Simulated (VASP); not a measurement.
# KNbO3 in VASP: convergence with SIGMA

Input of the first run (SIGMA 0.05 eV); the others differ in this setting and in those tied to it:

File INCAR:

```
ALGO = Normal
EDIFF = 1E-7
ENCUT = 520
ISIF = 2
ISMEAR = -1
LASPH = T
LCHARG = F
LMIXTAU = T
LREAL = F
LWAVE = F
METAGGA = R2SCAN
NBANDS = 28
NELM = 60
PREC = Accurate
SIGMA = 0.05
```

Contents of KPOINTS:

```
k-points
0
Gamma
  7 7 7
```

File POSCAR:

```
KNbO3
1.0
    3.9960000000      0.0000000000      0.0000000000
    0.0000000000      3.9960000000      0.0000000000
    0.0000000000      0.0000000000      4.0630000000
Nb K O
1 1 3
Direct
    0.5000000000      0.5000000000      0.5000000000
    0.0000000000      0.0000000000      0.0180000000
    0.0000000000      0.5000000000      0.5400000000
    0.5000000000      0.0000000000      0.5400000000
    0.5000000000      0.5000000000      0.0440000000
```

Potentials or basis: VASP PAW PBE potentials, release 64 (Nb_sv, K_sv, O).

Launch:

```bash
$ cat potpaw_PBE.64/Nb_sv/POTCAR potpaw_PBE.64/K_sv/POTCAR potpaw_PBE.64/O/POTCAR > POTCAR
$ mpirun -np 1 vasp_std > vasp.out
```

Measurements of this composition are mostly on another form, of space group No. 38.

Hardware: 1 thread of Intel(R) Xeon(R) Platinum 8488C (Sapphire Rapids), on a shared host.

| SIGMA | energy less the tightest run, at zero smearing (meV/atom) | SCF cycles | CPU time (s) | peak memory (GiB) |
| --- | --- | --- | --- | --- |
| 0.05 eV | 0.00 | 25 | 320 | 0.21 |
| 0.02 eV | 0.00 | 25 | 520 | 0.21 |
| 0.01 eV | 0.00 | 25 | 470 | 0.21 |

Against the tightest run, the energy stays within 1 meV/atom from 0.05 eV on. The tightest run that finished is the yardstick and may itself not be fully converged.
